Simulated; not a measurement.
# SnP: pressure up to the limit of the methods

The task here is to estimate one member of a computed series from the others.

Program: an electronic-structure code. Level of theory: DFT PBE, with the methods named in each step. These are calculated values, not measurements.

1 further run of the same task is left out (set aside as unsound or not needed).

## Starting point

Symmetry: I4mm, No. 107, tetragonal system. Conventional cell: a = 3.856 Å, b = 3.856 Å, c = 6.023 Å, α = 90.00°, β = 90.00°, γ = 90.00°. Sn (site symmetry 4mm) is surrounded by 5 P at 2.63 to 2.75 Å. Around P (site symmetry 4mm) lie 5 Sn at 2.63 to 2.75 Å.

Coordinates:

```cif
data_structure
_symmetry_space_group_name_H-M 'P 1'
_symmetry_Int_Tables_number 1
_cell_length_a 4.0623
_cell_length_b 4.0623
_cell_length_c 4.0623
_cell_angle_alpha 123.338
_cell_angle_beta 123.338
_cell_angle_gamma 84.309
_cell_volume 44.77
loop_
_atom_site_label
_atom_site_type_symbol
_atom_site_fract_x
_atom_site_fract_y
_atom_site_fract_z
_atom_site_occupancy
Sn1 Sn 0.00457 0.00457 0.00000 1
P1 P 0.56743 0.56743 0.00000 1
```

Whether this phase is the stable one at these pressures isn't tested.

Atoms are numbered in the order of the input: Sn1, P2.

The first run:

Contents of input.yaml:

```yaml
crystal:
  lattice:
    - [-1.9278204282, 1.9278204282, 3.0115405133]
    - [1.9278204282, -1.9278204282, 3.0115405133]
    - [1.9278204282, 1.9278204282, -3.0115405133]
  atoms:
    - { symbol: Sn, position: [0.0045661684, 0.0045661684, 0.0] }
    - { symbol: P, position: [0.5674348316, 0.5674348316, 0.0] }
kpoints:
  mp_grid: { grid: [13, 13, 13] }
  band_path:
    path:
      - [0.0, 0.0, 0.0]
      - [0.0, 0.0, 0.5]
      - [0.25, 0.25, 0.25]
      - [0.0, 0.5, 0.0]
      - [0.0, 0.0, 0.0]
      - [0.5, 0.5, -0.5]
      - [0.3524461742, 0.6475538258, -0.3524461742]
      - [-0.3524461742, 0.3524461742, 0.3524461742]
      - [0.0, 0.0, 0.0]
    npoints: 14
scf:
  occupations: { method: fermi_dirac, width: 0.05 }
hamiltonian:
  xc: pbe
  pseudopotentials: { kind: all_electron, lapw: { basis_error: 0.001 } }
output:
  forces: true
  stress: true
  eigenvalues: true
  populations: true
```

Started as:

```sh
> dft run input.yaml --threads 1 --pin off --max-ram 2048MiB --backend cpu --events-out ev --progress --plain --runs-dir out
```

Steps of the session up to this table: The reference volume, LAPW; Volume scaled by 1, norm-conserving; Volume scaled by 0.8, LAPW; Volume scaled by 0.6, LAPW; Volume scaled by 0.55, LAPW; Volume scaled by 0.55, norm-conserving.

One of the session's tables, all rows but one given; the rest of the session is left out.

| method | volume over the first | volume (Å³/atom) | pressure (GPa) | largest force (eV/Å) |
| --- | --- | --- | --- | --- |
| LAPW | 1 | 22.385 | 0.88 | 0.008 |
| LAPW | 0.8 | 17.908 | 23.32 | 0.000 |
| LAPW | 0.6 | 13.431 | 110.98 | 0.000 |
| LAPW | 0.55 | 12.312 | 158.67 | 0.000 |
| PAW | 1 | ? | ? | ? |
| PAW | 0.8 | 17.908 | 23.36 | 0.000 |
| PAW | 0.6 | 13.431 | 111.19 | 0.000 |
| PAW | 0.55 | 12.312 | 159.01 | 0.000 |
| norm-conserving | 1 | 22.385 | 0.89 | 0.006 |
| norm-conserving | 0.55 | 12.312 | 158.70 | 0.000 |

Estimate the missing values for PAW, 1.

**Answer.** volume (Å³/atom): 22.385; pressure (GPa): 0.88; largest force (eV/Å): 0.007.

Caveats from the session: Rows by PAW come from runs of the same series that aren't printed here. A fit over so wide a range leans to the high pressures, so B₀ can be off by several per cent. Warnings in the runs' records: structure snapped to symmetry, gradients without spin orbit.

Run times: 14 timed runs behind this (inputs of 2 atoms) needed 5.8 to 45 s of wall time each (median 26 s), on one thread of Intel Xeon Platinum 8488C (Sapphire Rapids). The hosts were shared with other jobs. The program was a development build.
